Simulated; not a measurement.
CdCl2 under strains and displacements

Computed with DFT PBE, scalar-relativistic, plane waves, PAW.

Cutoff 420 eV; k points 9×9×9 on the computed 3-atom cell (Γ-centred); Gaussian smearing, width 0.02 eV; no spin polarisation.

Reference cell:

```
Cd Cl
1.0
     1.92673    1.11240    5.81921
    -1.92673    1.11240    5.81921
     0.00000   -2.22479    5.81921
Cd Cl
1 2
Direct
  0.00000 0.00000 0.00000
  0.75000 0.75000 0.75000
  0.25000 0.25000 0.25000
```

Each variant moves atoms of this cell by the vectors given, if any (Å), and then applies a symmetric strain (tensor components, Cartesian axes). The reference cell isn't relaxed at this level. Energies are per atom at zero smearing, counted from the lowest variant. Pressure is positive in compression.

1. strain (xx yy zz yz xz xy, %) -4.08 -4.08 1.92 0.00 0.00 0.00; moves: Cl2 (0.000, 0.000, 0.037); Cl3 (0.000, 0.000, -0.037)
2. strain (xx yy zz yz xz xy, %) 5.13 5.13 -3.86 0.00 0.00 0.00; moves: Cl2 (0.000, 0.000, -0.184); Cl3 (0.000, 0.000, 0.184)
3. strain (xx yy zz yz xz xy, %) -0.95 -0.95 0.55 0.00 0.00 0.00; moves: Cl2 (0.000, 0.000, 0.037); Cl3 (0.000, 0.000, -0.037)
4. strain (xx yy zz yz xz xy, %) 4.10 5.68 4.25 -0.21 -0.85 -0.56; moves: Cd1 (0.012, -0.004, 0.017); Cl2 (-0.002, -0.027, -0.022); Cl3 (-0.010, 0.031, 0.004)
5. strain (xx yy zz yz xz xy, %) 0.19 0.55 6.37 -1.90 0.00 0.00; moves: Cd1 (0.008, 0.000, 0.000); Cl2 (-0.004, 0.036, 0.004); Cl3 (-0.004, -0.036, -0.004)
6. strain (xx yy zz yz xz xy, %) -0.94 -0.65 -2.76 -3.00 -0.36 -1.90; moves: Cd1 (-0.039, -0.005, -0.002); Cl2 (0.031, 0.006, 0.008); Cl3 (0.008, 0.000, -0.007)
7. no strain; moves: Cl3 (0.015, 0.005, -0.089)
8. strain (xx yy zz yz xz xy, %) -5.44 2.22 -1.10 -2.57 2.54 -0.14; moves: Cd1 (0.005, 0.004, 0.033); Cl2 (0.001, 0.058, -0.048); Cl3 (-0.006, -0.061, 0.015)
9. strain (xx yy zz yz xz xy, %) 1.11 0.72 -0.59 -0.98 0.61 -0.71; moves: Cd1 (0.025, -0.034, 0.019); Cl2 (0.011, 0.002, 0.046); Cl3 (-0.036, 0.032, -0.065)

```csv
result,ΔE (meV/atom),P (GPa),largest force (eV/Å),gap on mesh (eV)
A,20.5,3.99,0.39,3.35
B,0.1,-1.54,0.58,3.21
C,36.6,5.50,0.72,3.55
D,25.4,2.26,0.68,3.27
E,0.0,1.22,0.28,3.38
F,21.6,-3.50,0.73,2.92
G,1.0,0.35,0.51,3.25
H,6.0,-0.41,0.55,3.09
I,28.8,4.31,0.02,3.59
```

Question: Which variant gave which result?

Answer: A is 6, B is 5, C is 8, D is 2, E is 3, F is 4, G is 7, H is 9, I is 1.

An odd mesh misses points on the zone edge, so a gap read on it can be too wide. Each cell of CdCl2 holds layers, and where no dispersion correction was added their binding is poorly described.

Run times: 9 timed runs behind this (PBE single point; inputs of 3 atoms) took 2.5 to 25 s of wall time each (median 15 s), on one thread (processor not recorded). Launch command: `dft run input.yaml --threads 1 --pin off --max-ram 1331MiB --backend cpu --events-out ev --progress --plain --runs-dir out`. The program was a development build.
